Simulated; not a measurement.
Computed with an electronic-structure code, DFT PBE, scalar-relativistic, plane waves, PAW. All cells share a 420 eV cutoff and Γ-centred k meshes spaced at most about 0.3 Å⁻¹ (about 0.25 or finer for metals, 2π included). Collinear spin in cells that started with moments and kept them past the coarse steps, no spin elsewhere.

All energies are static (0 K, no zero-point motion).

Compare these two cells of FeNiGe, each relaxed at this level.

A. (site moments Fe 2.4 (×2); Ni 0.1 (×2) μB) Space group P6_3/mmc (No. 194), hexagonal, a = 4.080 Å, c = 5.099 Å. Fe is surrounded by 2 Fe at 2.55 Å, 6 Ge at 2.68 Å and 6 Ni at 2.68 Å; Ni has 3 Ge at 2.36 Å, 2 Ge at 2.55 Å and 6 Fe at 2.68 Å; around Ge lie 3 Ni at 2.36 Å, 2 Ni at 2.55 Å and 6 Fe at 2.68 Å.

B. (site moments Fe 3.0; Ni 0.4 μB) Space group P4/mmm (No. 123), tetragonal, a = 3.341 Å, c = 4.450 Å. Around Fe lie 4 Ni at 2.36 Å; Ni has 2 Ge at 2.23 Å and 4 Fe at 2.36 Å; Ge has 2 Ni at 2.23 Å.

Question: Which form is favoured at zero pressure, and by what margin per atom?

Answer: A is lower, by 0.62 eV/atom. A has space group P6_3/mmc (No. 194), 12.3 Å³/atom and no gap on its mesh; B has space group P4/mmm (No. 123), 16.6 Å³/atom and no gap. Counting Ge atoms around Fe and Ni (those within 1.25 times the shortest such distance or 1.15 times the sum of covalent radii, 1.27 where that leaves under three; the shortest distance is added where it exceeds 1.18 times the sum of covalent radii), A has Fe 6, Ni 5 and B has Fe 8 from 3.2 Å, Ni 2. The denser one is the lower, and pressure would at first widen the difference. Origin: A is a Materials Project cell, relaxed; B was invented.

The magnetic state reached may not be the lowest. Cells relaxed within their symmetry can be saddle points. Some types were kept out of the candidates beforehand, so the set may lack a known form.

Timing: of two of the runs behind this (PBE cell relaxation; inputs of 3 to 6 atoms), the shorter took 4.3 min of wall time and the longer 6.2 min, on one thread of Arm Neoverse V1. Launch command: `dft run input.yaml --threads 1 --pin off --max-ram 2560MiB --backend cpu --events-out ev --progress --plain --runs-dir out`. The hosts were shared with other jobs. The program was a development build.
